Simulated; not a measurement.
MnI₂ (P-3m1)

Computed with an electronic-structure code (plane waves, PAW): PBE+U, U_eff = 4.0 eV (Dudarev form) on Mn d, fully localised double counting, collinear spin, scalar-relativistic, 420 eV, PAW set soft_2, 5×5×3 mesh, Gaussian smearing of 0.05 eV.

```yaml
crystal:
  lattice:
    - [4.16000, 0.00000, 0.00000]
    - [-4.16000, 7.20533, 0.00000]
    - [0.00000, 0.00000, 6.82000]
  atoms:
    - { symbol: Mn, position: [0.00000, 0.00000, 0.00000] }
    - { symbol: I, position: [0.33333, 0.33333, 0.25000] }
    - { symbol: I, position: [0.66667, 0.16667, 0.75000] }
    - { symbol: Mn, position: [0.00000, 0.50000, 0.00000] }
    - { symbol: I, position: [0.33333, 0.83333, 0.25000] }
    - { symbol: I, position: [0.66667, 0.66667, 0.75000] }
```

The structure is that of a cell as deposited in COD, unrelaxed. The cell shown is twice the primitive one, so that more magnetic patterns fit.

Cell and atoms stay fixed. Atoms count from 1 in the text and from 0 in parts of the program's output.

Two runs on this cell converged from different starts. The ends of their outputs, energies left out (λ are the eigenvalues of a shell's occupation matrix):

Run A:

```
Magnetization: 0.0000 μB (49.0000 up, 49.0000 down)
Absolute magnetization: 4.9192 μB (∫|ρ↑−ρ↓|, with the PAW one-centre terms)
Per-site moments (μB) at R_I (Å): [(1.04521, 1.21499), (0.03036, 1.21499), (-0.02601, 1.21499), (-1.05326, 1.21499), (-0.02601, 1.21499), (0.03036, 1.21499)]
Fermi energy:    7.086641 eV
--- Forces (eV/Å), atoms counted from 1 ---
  atom   1  Mn     0.00000000     0.00000000     0.00000000
  atom   2  I      0.00000000    -0.04089879    -0.55320064
  atom   3  I      0.00000000     0.00806117     0.55410776
  atom   4  Mn     0.00000000     0.00000000     0.00000000
  atom   5  I      0.00000000    -0.00806117    -0.55410776
  atom   6  I      0.00000000     0.04089879     0.55320064
--- Stress (GPa, compression-positive) ---
       -1.024655       0.000000       0.000000
        0.000000      -1.196598      -0.127250
        0.000000      -0.127125      -1.430027
  P = ⅓ Tr σ = -1.2171 GPa (-12.171 kbar)
--- Löwdin populations: 6 sites ---
  site symbol       q [e]    m [muB]
     0     Mn     14.0587     1.1263
     1      I     17.3790     0.0486
     2      I     17.3779    -0.0426
     3     Mn     14.0592    -1.1377
     4      I     17.3779    -0.0426
     5      I     17.3790     0.0486
--- Occupation matrices: 2 shells (run DFT+U table (all-electron-ortho-atomic); ε = 2.00e-2, under-converged) ---
  Mn0 d_3D up     Tr n = 3.2652  λ = 0.125 0.148 0.997 0.997 0.998
  Mn0 d_3D dn     Tr n = 2.1643  λ = 0.019 0.064 0.090 0.995 0.996
  Mn3 d_3D up     Tr n = 2.1596  λ = 0.019 0.059 0.091 0.995 0.996
  Mn3 d_3D dn     Tr n = 3.2698  λ = 0.125 0.154 0.997 0.997 0.998
```

Run B:

```
Magnetization: 0.0000 μB (49.0000 up, 49.0000 down)
Absolute magnetization: 9.8302 μB (∫|ρ↑−ρ↓|, with the PAW one-centre terms)
Per-site moments (μB) at R_I (Å): [(4.64255, 1.21499), (-0.01209, 1.21499), (0.01209, 1.21499), (-4.64255, 1.21499), (0.01209, 1.21499), (-0.01209, 1.21499)]
Fermi energy:    7.523109 eV
--- Forces (eV/Å), atoms counted from 1 ---
  atom   1  Mn     0.00000000     0.00000000     0.00000000
  atom   2  I      0.00000000     0.00770735    -0.17139328
  atom   3  I      0.00000000    -0.00770754     0.17139323
  atom   4  Mn     0.00000000     0.00000000     0.00000000
  atom   5  I      0.00000000     0.00770754    -0.17139323
  atom   6  I      0.00000000    -0.00770735     0.17139328
--- Stress (GPa, compression-positive) ---
        0.951953       0.000000       0.000000
        0.000000       0.947557       0.041954
        0.000000       0.041954       0.717612
  P = ⅓ Tr σ = 0.8724 GPa (8.724 kbar)
--- Löwdin populations: 6 sites ---
  site symbol       q [e]    m [muB]
     0     Mn     13.8961     4.7913
     1      I     17.4514    -0.0245
     2      I     17.4514     0.0245
     3     Mn     13.8961    -4.7913
     4      I     17.4514     0.0245
     5      I     17.4514    -0.0245
--- Occupation matrices: 2 shells (run DFT+U table (all-electron-ortho-atomic); ε = 2.35e-4) ---
  Mn0 d_3D up     Tr n = 4.9921  λ = 0.998 0.998 0.999 0.999 0.999
  Mn0 d_3D dn     Tr n = 0.2574  λ = 0.017 0.017 0.018 0.102 0.104
  Mn3 d_3D up     Tr n = 0.2574  λ = 0.017 0.017 0.018 0.102 0.104
  Mn3 d_3D dn     Tr n = 4.9921  λ = 0.998 0.998 0.999 0.999 0.999
```

Problem. Which run lies higher in energy, by how much, and why?

Solution. Run A, by 812.6 meV/atom. Run A has 5 filled d spin orbitals, 1 more of one spin than of the other, a gap of 2.05 eV; run B has 5 d electrons in filled orbitals, 5 of them unpaired, the high-spin filling, a gap of 2.81 eV. Flag on run A: occupations loosely converged. On Mn1, N↑ − N↓ is 1.10 in size in run A against 4.73 in run B: with fewer parallel spins, run A lacks part of the exchange energy behind Hund's first rule. With J = 0 the Hubbard energy is (U/2) Σ λ(1 − λ), a penalty on fractional natural occupations. The sums Σ λ(1 − λ) over the cell's shells are 0.49 for run B and 0.83 for run A, which at U/2 = 2.00 eV give 0.97 and 1.66 eV per cell. Of the difference of 4.88 eV per cell, the Hubbard term gives 0.68 eV and all other terms 4.19 eV, so the Hubbard term itself makes little of it, though U shapes both states. The other terms are taken on each state's own density, so they aren't the result of a run without U.

Every start opposed the Mn moments, so their parallel order wasn't tried.

In the lower state the fixed cell carries forces up to 0.17 eV/Å; relaxing would change energies and could change the order of close states.

Run A started from: random orbitals: single harmonics, lower spin (3+2 electrons), moments Mn1 1.00; Mn4 -1.00 μB, occupations held for 12 iterations. Run B started from: typed shells with each spin channel wholly full or empty (5+0 electrons), moments Mn1 5.00; Mn4 -5.00 μB, occupations held for 5 iterations. At this level the cell was started in 7 ways. Run B holds the lowest state found for this cell, which doesn't make it the ground state. Spin–orbit coupling is left out. U wasn't fitted or computed for this material, so the results show what this U gives and needn't match the real solid. The program marks an occupation table as loosely converged. Gaps are Kohn–Sham gaps over the k-mesh alone and may be smaller between its points.

Time and hardware: 11 timed runs behind this (inputs of 6 atoms) needed 15 s to 7.8 min of wall time each (median 27 s), on 4 threads of Arm Neoverse V1. Launch command: `dft run input.yaml --threads 4 --pin off --max-ram 6144MiB --backend cpu --events-out ev --progress --plain --runs-dir out`. The hosts were shared with other jobs. The program was a development build.
